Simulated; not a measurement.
## BI3: levels and charges under dearer methods

A database entry relaxed whole under r2SCAN at zero pressure (P6_3/m, No. 176):

```xyz
8
Lattice="7.1973 0.0000 0.0000 -3.5986 6.2330 0.0000 0.0000 0.0000 7.5662" Properties=species:S:1:pos:R:3 pbc="T T T"
B     0.0000    4.1553    1.8915
B     3.5986    2.0777    5.6746
I    -0.9411    2.2530    1.8915
I     4.7756    0.3115    5.6746
I     2.1180    4.2915    1.8915
I     4.5397    3.9800    5.6746
I    -1.1769    5.9215    1.8915
I     1.4806    1.9415    5.6746
```

Its volume is 42.43 Å³ an atom, +8.9 % against the entry's 38.96, a cell as deposited in COD (2001).

Single points on this cell with plane-wave PAW DFT (r2SCAN 500 eV, hybrids 420 eV; fermi-dirac occupations of width 0.020 eV; no moments): r2SCAN on a 6×6×4 Γ-centred mesh; r2SCAN with spin-orbit coupling on a 6×6×4 Γ-centred mesh; HSE06 on a 6×6×2 Γ-centred mesh; PBE0 on a 6×6×2 Γ-centred mesh.

Question: How do gap, pressure and charges move from level to level?

Answer: The runs give:

```json
{"level": "r2SCAN", "gap (eV), or kind": "3.02", "pressure (GPa)": "0.0", "Bader charge of B (e)": "+0.56", "Bader charge of I (e)": "-0.19"}
{"level": "r2SCAN with spin-orbit coupling", "gap (eV), or kind": "2.89", "pressure (GPa)": "0.1", "Bader charge of B (e)": "+0.55", "Bader charge of I (e)": "-0.18"}
{"level": "HSE06", "gap (eV), or kind": "3.69", "pressure (GPa)": "0.0", "Bader charge of B (e)": "+0.58", "Bader charge of I (e)": "-0.19"}
{"level": "PBE0", "gap (eV), or kind": "4.43", "pressure (GPa)": "0.0", "Bader charge of B (e)": "+0.58", "Bader charge of I (e)": "-0.19"}
```

Under r2SCAN the gap is 3.02 eV, over mesh and band path. HSE06 moves it by +0.68 eV and PBE0 by +1.41 eV; PBE0 keeps its exact exchange at long range, which widens the gap over HSE06's by 0.74 eV on their common mesh. Spin-orbit coupling moves the r2SCAN gap by -0.13 eV, which the hybrid values lack.

Caveats: the relaxation kept the start's symmetry; HSE06 is read on its mesh and at the zone's corners, PBE0 on its mesh alone; hybrid pressures are good to a few tenths of a GPa; no dispersion correction, so weakly bound layers or chains stand too far apart and gaps read wide; pressure is positive in compression.

Run times: 5 timed runs behind this (inputs of 8 atoms) needed 56 s to 17 min of wall time each (median 4.4 min), on 2 threads of AMD EPYC 9R45 (Zen 5). Launch command: `dft run input.yaml --threads 2 --pin off --max-ram 5632MiB --backend cpu --events-out ev --progress --plain --runs-dir out`. The hosts were shared, so the times are rough. The program was a development build.
